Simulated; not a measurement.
The system is ZnF2.

```
CELL_PARAMETERS angstrom
4.70480 0.00000 0.00000
0.00000 4.70480 0.00000
0.00000 0.00000 3.13380
ATOMIC_POSITIONS crystal
Zn 0.50000 0.50000 0.50000
Zn 0.00000 0.00000 0.00000
F 0.80240 0.19760 0.50000
F 0.69760 0.69760 0.00000
F 0.19760 0.80240 0.50000
F 0.30240 0.30240 0.00000
```

Base run:

* Program: an electronic-structure code
* Functional: LDA
* Potentials or basis: all-electron LAPW, scalar-relativistic
* Cutoff: 390 eV
* Density cutoff: 1559 eV
* Basis error allowed: 0.002 eV/atom
* k mesh: 6 × 6 × 9
* Occupations: fermi-dirac, width 0.05 eV
* Spin: no spin polarisation

Its results: band gap on the k mesh 3.35 eV, direct; pressure -5.8 GPa; largest force 0.115 eV/Å.

Problem. The run is repeated on the same cell with these changes: functional from LDA to PBEsol. What comes out?

Solution. Band gap on the k mesh 3.43 eV, direct; pressure 0.1 GPa; largest force 0.071 eV/Å.

PBEsol binds less tightly than LDA, so the same cell stands under more pressure.

Not every run made on this cell is shown here.

Wall times with 6 atoms in the input: LDA band structure, 29 s; PBEsol band structure, 30 s. They ran on 4 threads of Arm Neoverse V1. This isn't a like-for-like benchmark. The hosts were shared, and the program was a development build.
